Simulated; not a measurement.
All numbers below come from DFT PBE, scalar-relativistic, plane waves, PAW. Settings: cutoff 420 eV, Γ-centred meshes no coarser than 0.19 Å⁻¹ for metals and 0.3 Å⁻¹ for insulators (2π included), Gaussian smearing.

All energies are static (0 K, no zero-point motion). Larger cells and other orderings weren't all tried, so the list isn't exhaustive. For metals, differences of a few meV/atom aren't resolved. Magnetic atoms first started from parallel or listed moments, and other orders weren't tried. The functional can misorder magnetic and non-magnetic phases.

4 distinct structures were compared, and only named types are asked about.

Which is lower for Co₃C, the Cu3Au (L1_2) or the BiF3 (D0_3) structure, and by how much?

The BiF3 (D0_3) structure, by 12 meV/atom. It takes 9.5 Å³/atom against 9.2.

Which is lower for Co₃C, the BiF3 (D0_3) or the Li3N structure, and by how much?

The Li3N structure, by 241 meV/atom. It takes 11.1 Å³/atom against 9.5.

Which is lower for Co₃C, the Cu3Au (L1_2) or the Li3N structure, and by how much?

The Li3N structure, by 253 meV/atom. It takes 11.1 Å³/atom against 9.2.

Timing: 6 of the runs behind this (PBE cell relaxation; inputs of 2 to 16 atoms) took 31 s to 13 min of wall time each (median 2.5 min), on 1 to 4 threads of Arm Neoverse V1 or Intel Xeon Platinum 8259CL (Skylake/Cascade Lake), where recorded. Some hosts were shared, so the times are rough. The program was a development build.
